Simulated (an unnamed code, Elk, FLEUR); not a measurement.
## Cost and result for the band gap of Te

Symmetry: P3_121, No. 152, trigonal system. The conventional cell has a = 4.454 Å, b = 4.454 Å, c = 5.924 Å, α = 90.00°, β = 90.00°, γ = 120.00°. Te (site symmetry 2) has 2 Te at 2.86 Å as nearest neighbours.

```csv
rung,level,program and potentials,cutoff (eV),k mesh,smearing,spin,core time,chip,band gap (eV),notes
GGA,PBEsol,"unnamed code, all-electron LAPW, scalar-relativistic",-,5 × 5 × 4,fermi-dirac 0.05,off,40 s,Arm Neoverse V2,0.14,from the band path
LDA,LDA,"unnamed code, all-electron LAPW, scalar-relativistic",-,7 × 7 × 5,fermi-dirac 0.05,off,52 s,Arm Neoverse V2,0.13,from the band path
GGA,PBEsol,"unnamed code, all-electron LAPW, relativistic spinors",-,5 × 5 × 4,fermi-dirac 0.05,"SOC, no magnetisation",4.2 min,Arm Neoverse V2,no gap,from the band path
GGA,PBEsol,"Elk, all-electron APW+lo",-,7 × 7 × 5,fermi-dirac 0.05,off,-,-,0.12,from the band path
GGA,PBE,"Elk, all-electron APW+lo",-,7 × 7 × 5,fermi-dirac 0.05,off,-,-,0.16,from the band path
LDA,LDA,"Elk, all-electron APW+lo",-,7 × 7 × 5,fermi-dirac 0.05,off,-,-,(a),from the band path
GGA,PBEsol,"FLEUR, all-electron, FLAPW",-,7 × 7 × 5,fermi-dirac 0.05,off,-,-,(b),from the band path
LDA,LDA,"FLEUR, all-electron, FLAPW",-,7 × 7 × 5,fermi-dirac 0.05,off,-,-,0.14,from the band path
model potential,TB-mBJ,"Elk, all-electron APW+lo",-,7 × 7 × 5,fermi-dirac 0.05,off,-,-,0.38,from the band path
```

Times are single runs on shared hosts, so they are rough; meshes, cutoffs and the tasks' sizes weigh on the time. Task: band structure. Gaps are the least found on the k mesh or the band path, and a mesh can miss the band edges. Smearing widths are in eV. The cell comes from a database and isn't always the measured one. Meshes differ between rows, which moves values too. All levels ran on this one cell, unrelaxed unless noted. Meshes are those of the run's cell of 3 atoms unless a note names another. Runs on faulty files, with rough fits or with known faults for this quantity aren't shown.

Q: Estimate the values left out from the other rows.

A: (a) 0.11 eV; (b) 0.15 eV.
